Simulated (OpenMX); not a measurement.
**SnP under changes of volume**

One of the cells (22.832 Å³/atom); the others are scaled copies at fixed shape and fractional positions:

```
CELL_PARAMETERS angstrom
-1.93306 1.93306 3.05514
1.93306 -1.93306 3.05514
1.93306 1.93306 -3.05514
ATOMIC_POSITIONS crystal
Sn 0.00061 0.00061 0.00000
P 0.57139 0.57139 0.00000
```

The cell comes from a database or a generator and needn't be the stable form of this composition.

* Program: OpenMX 3.8.5
* Functional: PBE
* Potentials or basis: OpenMX 2013 PBE set, Sn7.0-s3p2d2, P7.0-s2p2d1f1, fixed grid of 32 × 32 × 27 points
* k mesh: 11 × 11 × 11
* Occupations: fermi-dirac, width 0.05 eV
* Spin: no spin polarisation

```tsv
volume (Å³/atom)	energy over the lowest point (meV/atom)	largest force (eV/Å)
21.042	?	?
21.489	34.12	0.339
21.937	18.77	0.291
22.832	2.29	0.153
23.280	0.00	0.114
23.728	1.19	0.051
```

Question: What does the run at 21.042 Å³/atom give?

Answer: Energy over the lowest point 54.93 meV/atom; largest force 0.409 eV/Å.

Worked out: A Birch-Murnaghan fit of order 3 (a polynomial in V^(-2/3)) to the other rows has its minimum at 23.34 Å³/atom with B0 = V·E''(V) = 62 GPa and B' = 5.3 at fixed shape and positions, which overstates the stiffness. It gives 54.94 meV/atom at 21.042 Å³/atom, against the run's 54.93.

Energies are extrapolated to zero smearing.

Caveats: the real-space grid is coarse for these elements, which adds noise of up to some 20 meV/atom to energies and shifts forces, pressures and volumes; the basis of atomic orbitals isn't converged, which shifts pressures, moduli and gaps.

Run times: 6 timed runs behind this (PBE single point; inputs of 2 atoms) needed 80 to 86 s of wall time each (median 82 s), on one thread of Arm Neoverse V1. Launch command: `openmx SnP.dat -nt 1 > SnP.std`. The hosts were shared with other jobs.
